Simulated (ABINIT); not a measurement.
# SnS (F-43m) in ABINIT: reference runs

Aim: a first look at SnS with PBE, on the cell as given.

All numbers are computed with ABINIT 10.8.3 (patched build); they aren't measurements. Logs are shortened: lines on timing, memory, paths and dates and some standing lists are left out, and cuts for length are marked. The log counts tension as positive stress, the text compression.

## Step 1: The structure

It takes space group F-43m (No. 216, cubic). The conventional cell has a = 6.530 Å, b = 6.530 Å, c = 6.530 Å, α = 90.00°, β = 90.00°, γ = 90.00°. Sn (site symmetry -43m) has 4 S at 2.83 Å as nearest neighbours. S (site symmetry -43m) has 4 Sn at 2.83 Å as nearest neighbours.

Measurements of this composition are mostly on another form, of space group No. 62.

## Step 2: Single point, PBE

run.abi

```
# Pseudopotentials
pp_dirpath "./"
pseudos "Sn.GGA_PBE-JTH.xml, S.GGA_PBE-JTH.xml"

# Structure
structure "poscar:POSCAR"
natom 2

# Plane-wave basis
ecut 22.0
pawecutdg 44.0
pawxcdev 0

# k points
kptopt 1
ngkpt 7 7 7
nshiftk 1
shiftk 0.0 0.0 0.0

# Exchange and correlation
ixc 11

# Bands and occupations
nband 14
occopt 3
tsmear 0.05 eV

# SCF cycle
nstep 100
tolvrs 1.0e-9

# Output
iomode 3
prtwf 0
prtden 0
prteig 0
prtebands 0
enunit 1
```

POSCAR

```
SnS
1.0
    0.0000000000      3.2651420000      3.2651420000
    3.2651420000      0.0000000000      3.2651420000
    3.2651420000      3.2651420000      0.0000000000
Sn S
1 1
Direct
    0.0000000000      0.0000000000      0.0000000000  Sn
    0.2500000000      0.2500000000      0.2500000000  S
```

Potentials or basis: JTH PAW PBE v2.0.

The run is started by

```bash
$ abinit run.abi > log 2>&1
```

run.abo:

```text
.Version 10.8.3 of ABINIT
 Symmetries : space group F-4 3 m (#216); Bravais cF (face-center cubic)
================================================================================
 Values of the parameters that define the memory need of the present run
     intxc =       0    ionmov =       0      iscf =      17    lmnmax =      18
     lnmax =       6     mgfft =      40  mpssoang =       3    mqgrid =    3001
     natom =       2  nloc_mem =       2    nspden =       1   nspinor =       1
    nsppol =       1      nsym =      24    n1xccc =       1    ntypat =       2
    occopt =       3   xclevel =       2
       mpw =        2334          nfft =       64000          nkpt =          20
 PAW method is used; the additional fine FFT grid is defined by:
   mgfftf=        54    nfftf =    157464
================================================================================
================================================================================

--------------------------------------------------------------------------------
------------- Echo of variables that govern the present computation ------------
--------------------------------------------------------------------------------
 -outvars: echo values of preprocessed input variables --------
            acell      1.0000000000E+00  1.0000000000E+00  1.0000000000E+00 Bohr
              amu      1.18710000E+02  3.20660000E+01
             ecut      2.20000000E+01 Hartree
           enunit           1
              ixc          11
         kptrlatt        7    0    0      0    7    0      0    0    7
          kptrlen      6.10821027E+01
            natom           2
            nband          14
            ngfft          40      40      40
          ngfftdg          54      54      54
             nkpt          20
            nstep         100
             nsym          24
           ntypat           2
           occopt           3
        pawecutdg      4.40000000E+01 Hartree
         pawxcdev           0
           prtden           0
        prtebands           0
           prteig           0
            prtwf           0
            rprim      0.0000000000E+00  6.1702241422E+00  6.1702241422E+00
                       6.1702241422E+00  0.0000000000E+00  6.1702241422E+00
                       6.1702241422E+00  6.1702241422E+00  0.0000000000E+00
          spgroup         216
           tolvrs      1.00000000E-09
           tsmear      1.83746611E-03 Hartree
            typat      1  2
           useylm           1
           xangst      0.0000000000E+00  0.0000000000E+00  0.0000000000E+00
                       1.6325710000E+00  1.6325710000E+00  1.6325710000E+00
            xcart      0.0000000000E+00  0.0000000000E+00  0.0000000000E+00
                       3.0851120711E+00  3.0851120711E+00  3.0851120711E+00
             xred      0.0000000000E+00  0.0000000000E+00  0.0000000000E+00
                       2.5000000000E-01  2.5000000000E-01  2.5000000000E-01
            znucl       50.00000   16.00000

================================================================================

 chkinp: Checking input parameters for consistency.

================================================================================
== DATASET  1 ==================================================================

--- !DatasetInfo
iteration_state: {dtset: 1, }
dimensions: {natom: 2, nkpt: 20, mband: 14, nsppol: 1, nspinor: 1, nspden: 1, mpw: 2334, }
cutoff_energies: {ecut:  22.0, pawecutdg:  44.0, }
electrons: {nelect:   2.00000000E+01, charge:   0.00000000E+00, occopt:   3.00000000E+00, tsmear:   1.83746611E-03, }
meta: {optdriver: 0, ionmov: 0, optcell: 0, iscf: 17, paral_kgb: 0, }
...

 Exchange-correlation functional for the present dataset will be:
  GGA: Perdew-Burke-Ernzerhof functional - ixc=11
  J.P.Perdew, K.Burke, M.Ernzerhof, PRL 77, 3865 (1996)

 Real(R)+Recip(G) space primitive vectors, cartesian coordinates (Bohr,Bohr^-1):
 R(1)=  0.0000000  6.1702241  6.1702241  G(1)= -0.0810343  0.0810343  0.0810343
 R(2)=  6.1702241  0.0000000  6.1702241  G(2)=  0.0810343 -0.0810343  0.0810343
 R(3)=  6.1702241  6.1702241  0.0000000  G(3)=  0.0810343  0.0810343 -0.0810343
 Unit cell volume ucvol=  4.6982142E+02 bohr^3
 Angles (23,13,12)=  6.00000000E+01  6.00000000E+01  6.00000000E+01 degrees

 Coarse grid specifications (used for wave-functions):

 getcut: wavevector=  0.0000  0.0000  0.0000  ngfft=  40  40  40
         ecut(hartree)=     22.000   => boxcut(ratio)=   2.17104

 Fine grid specifications (used for densities):

 getcut: wavevector=  0.0000  0.0000  0.0000  ngfft=  54  54  54
         ecut(hartree)=     44.000   => boxcut(ratio)=   2.07317

--- Pseudopotential description ------------------------------------------------
- pspini: atom type   1  psp file is ./Sn.GGA_PBE-JTH.xml
 Pseudopotential format is: paw10
 basis_size (lnmax)=  6 (lmn_size= 18), orbitals=   0   0   1   1   2   2
 Spheres core radius: rc_sph= 2.51086398
 Shapefunction is BESSEL type: shapef(r,l)=aa(1,l)*jl(q(1,l)*r)+aa(2,l)*jl(q(2,l)*r)
 Radius for shape functions =  1.40702157
 Compensation charge density is not taken into account in XC energy/potential

- pspini: atom type   2  psp file is ./S.GGA_PBE-JTH.xml
 Pseudopotential format is: paw10
 basis_size (lnmax)=  4 (lmn_size=  8), orbitals=   0   0   1   1
 Spheres core radius: rc_sph= 1.90380259
 Shapefunction is SIN type: shapef(r)=[sin(pi*r/rshp)/(pi*r/rshp)]**2
 Radius for shape functions =  1.40128485
 Compensation charge density is not taken into account in XC energy/potential

   5.79122840E+02                                ecore*ucvol(ha*bohr**3)
--------------------------------------------------------------------------------

================================================================================

--- !BeginCycle
iteration_state: {dtset: 1, }
solver: {iscf: 17, nstep: 100, nline: 4, wfoptalg: 10, }
tolerances: {tolvrs: 1.00E-09, }
...

     iter   Etot(hartree)      deltaE(h)  residm     nres2
 ETOT  1  -80.004666111996    -8.000E+01 1.292E-01 3.773E+00
 ETOT  2  -80.050852229089    -4.619E-02 1.217E-02 3.845E-01
 ETOT  3  -80.050616094402     2.361E-04 2.994E-03 1.017E-01
 ETOT  4  -80.050752071151    -1.360E-04 1.640E-03 8.039E-03
 ETOT  5  -80.050873109025    -1.210E-04 1.096E-03 1.017E-03
 ETOT  6  -80.050902015272    -2.891E-05 1.133E-03 2.300E-04
 ETOT  7  -80.050906948991    -4.934E-06 5.988E-04 1.461E-05
 ETOT  8  -80.050907588335    -6.393E-07 3.725E-04 1.180E-06
 ETOT  9  -80.050907592064    -3.729E-09 1.274E-04 3.952E-07
 ETOT 10  -80.050907599892    -7.827E-09 8.099E-05 2.659E-08
 ETOT 11  -80.050907600232    -3.404E-10 2.300E-05 5.126E-09
 ETOT 12  -80.050907600437    -2.054E-10 1.503E-05 1.024E-09
 ETOT 13  -80.050907600479    -4.138E-11 4.129E-06 5.927E-11

 At SCF step   13       nres2   =  5.93E-11 < tolvrs=  1.00E-09 =>converged.

 Cartesian components of stress tensor (hartree/bohr^3)
  sigma(1 1)=  2.33568507E-06  sigma(3 2)=  0.00000000E+00
  sigma(2 2)=  2.33568507E-06  sigma(3 1)=  0.00000000E+00
  sigma(3 3)=  2.33568507E-06  sigma(2 1)=  0.00000000E+00

--- !ResultsGS
iteration_state: {dtset: 1, }
comment   : Summary of ground state results
lattice_vectors:
- [  0.0000000,   6.1702241,   6.1702241, ]
- [  6.1702241,   0.0000000,   6.1702241, ]
- [  6.1702241,   6.1702241,   0.0000000, ]
lattice_lengths: [   8.72601,    8.72601,    8.72601, ]
lattice_angles: [ 60.000,  60.000,  60.000, ] # degrees, (23, 13, 12)
lattice_volume:   4.6982142E+02
convergence: {deltae: -4.138E-11, res2:  5.927E-11, residm:  4.129E-06, diffor: null, }
etotal    :  -8.00509076E+01
entropy   :   0.00000000E+00
fermie    :   1.12415818E-01
cartesian_stress_tensor: # hartree/bohr^3
- [  2.33568507E-06,   0.00000000E+00,   0.00000000E+00, ]
- [  0.00000000E+00,   2.33568507E-06,   0.00000000E+00, ]
- [  0.00000000E+00,   0.00000000E+00,   2.33568507E-06, ]
pressure_GPa:  -6.8718E-02
xred      :
- [  0.0000E+00,   0.0000E+00,   0.0000E+00, Sn]
- [  2.5000E-01,   2.5000E-01,   2.5000E-01,  S]
cartesian_forces: # hartree/bohr
- [ -1.09098355E-29,   1.09098355E-29,  -1.09098355E-29, ]
- [  1.09098355E-29,  -1.09098355E-29,   1.09098355E-29, ]
force_length_stats: {min:   1.88963894E-29, max:   1.88963894E-29, mean:   1.88963894E-29, }
...

 Integrated electronic density in atomic spheres:
 ------------------------------------------------
 Atom  Sphere_radius  Integrated_density
    1        2.51086         11.74758287
    2        1.90380          3.51635876

================================================================================

 ----iterations are completed or convergence reached----

 Mean square residual over all n,k,spin=   27.267E-09; max=  41.290E-07
 reduced coordinates (array xred) for    2 atoms
       0.000000000000      0.000000000000      0.000000000000
       0.250000000000      0.250000000000      0.250000000000
 rms dE/dt=  1.0993E-28; max dE/dt=  0.0000E+00; dE/dt below (all hartree)
    1       0.000000000000      0.000000000000      0.000000000000
    2       0.000000000000     -0.000000000000      0.000000000000

 cartesian coordinates (angstrom) at end:
    1      0.00000000000000     0.00000000000000     0.00000000000000
    2      1.63257100000000     1.63257100000000     1.63257100000000

 cartesian forces (hartree/bohr) at end:
    1     -0.00000000000000     0.00000000000000    -0.00000000000000
    2      0.00000000000000    -0.00000000000000     0.00000000000000
 frms,max,avg= 1.0909836E-29 1.0909836E-29   0.000E+00  0.000E+00  0.000E+00 h/b

 cartesian forces (eV/Angstrom) at end:
    1     -0.00000000000000     0.00000000000000    -0.00000000000000
    2      0.00000000000000    -0.00000000000000     0.00000000000000
 frms,max,avg= 5.6100630E-28 5.6100630E-28   0.000E+00  0.000E+00  0.000E+00 e/A
 length scales=  1.000000000000  1.000000000000  1.000000000000 bohr
              =  0.529177210544  0.529177210544  0.529177210544 angstroms
 Fermi (or HOMO) energy (eV) =   3.05899   Average Vxc (eV)=  -7.95685
 Eigenvalues (   eV  ) for nkpt=  20  k points:
 kpt#   1, nband= 14, wtk=  0.00292, kpt=  0.0000  0.0000  0.0000 (reduced coord)
 -18.66680  -18.66680  -18.66680  -18.65647  -18.65647   -9.98212   -2.00414    0.61918
   0.61918    0.61918    4.80369    4.80369    4.80369    8.44396
 prteigrs : prtvol=0 or 1, do not print more k-points.

--- !EnergyTerms
iteration_state     : {dtset: 1, }
comment             : Components of total free energy in Hartree
kinetic             :  1.60636029789199E+01
hartree             :  3.26598218432611E+01
xc                  : -1.05301640184691E+01
Ewald energy        : -4.85563091607580E+01
psp_core            :  1.23264459452357E+00
local_psp           : -8.86902824340427E+01
PAW spherical_terms :  1.77698029875298E+01
internal            : -8.00508832090355E+01
'-kT*entropy'       : -2.44536508090364E-05
total_energy        : -8.00509076626863E+01
total_energy_eV     : -2.17829616775072E+03
...

--- !EnergyTermsDC
iteration_state     : {dtset: 1, }
comment             : '"Double-counting" decomposition of free energy'
band_energy         : -7.72702311732793E+00
Ewald energy        : -4.85563091607580E+01
psp_core            :  1.23264459452357E+00
xc_dc               : -3.49004728978751E+01
PAW spherical_terms :  9.90027743460950E+00
internal            : -8.00508831468279E+01
'-kT*entropy'       : -2.44536508090364E-05
total_energy_dc     : -8.00509076004787E+01
total_energy_dc_eV  : -2.17829616605796E+03
...

--- !EnergyTermsWithPAWCore
iteration_state     : {dtset: 1, }
comment             : 'Components of total free energy, including PAW core contributions'
Total energy        : -6.57654832934275E+03
Total energy DC     : -6.57654832928054E+03
Total energy (eV)   : -1.78956996755107E+05
Total energy DC (eV): -1.78956996753414E+05
...

 Cartesian components of stress tensor (hartree/bohr^3)
  sigma(1 1)=  2.33568507E-06  sigma(3 2)=  0.00000000E+00
  sigma(2 2)=  2.33568507E-06  sigma(3 1)=  0.00000000E+00
  sigma(3 3)=  2.33568507E-06  sigma(2 1)=  0.00000000E+00

-Cartesian components of stress tensor (GPa)         [Pressure= -6.8718E-02 GPa]
- sigma(1 1)=  6.87182271E-02  sigma(3 2)=  0.00000000E+00
- sigma(2 2)=  6.87182271E-02  sigma(3 1)=  0.00000000E+00
- sigma(3 3)=  6.87182271E-02  sigma(2 1)=  0.00000000E+00

== END DATASET(S) ==============================================================
================================================================================

 -outvars: echo values of variables after computation  --------
            acell      1.0000000000E+00  1.0000000000E+00  1.0000000000E+00 Bohr
           etotal     -8.0050907600E+01
            fcart     -1.0909835531E-29  1.0909835531E-29 -1.0909835531E-29
                       1.0909835531E-29 -1.0909835531E-29  1.0909835531E-29
            rprim      0.0000000000E+00  6.1702241422E+00  6.1702241422E+00
                       6.1702241422E+00  0.0000000000E+00  6.1702241422E+00
                       6.1702241422E+00  6.1702241422E+00  0.0000000000E+00
           strten      2.3356850654E-06  2.3356850654E-06  2.3356850654E-06
                       0.0000000000E+00  0.0000000000E+00  0.0000000000E+00
           xangst      0.0000000000E+00  0.0000000000E+00  0.0000000000E+00
                       1.6325710000E+00  1.6325710000E+00  1.6325710000E+00
             xred      0.0000000000E+00  0.0000000000E+00  0.0000000000E+00
                       2.5000000000E-01  2.5000000000E-01  2.5000000000E-01
 Calculation completed.
```

Wall time 30 s (1 thread of Arm Neoverse V1, shared host); peak memory 0.14 GiB.

Results:

* Free energy: -2178.2962 eV
* Pressure: -0.1 GPa
* Band gap on the k mesh: 0.40 eV, indirect (least direct gap 0.81 eV)
* Valence electrons inside the program's atomic spheres: Sn 11.75; S 3.52

Caveat: spin-orbit coupling is left out, which moves the levels of the heavy elements; an odd mesh through Γ misses points on the zone boundary, where band edges often lie.
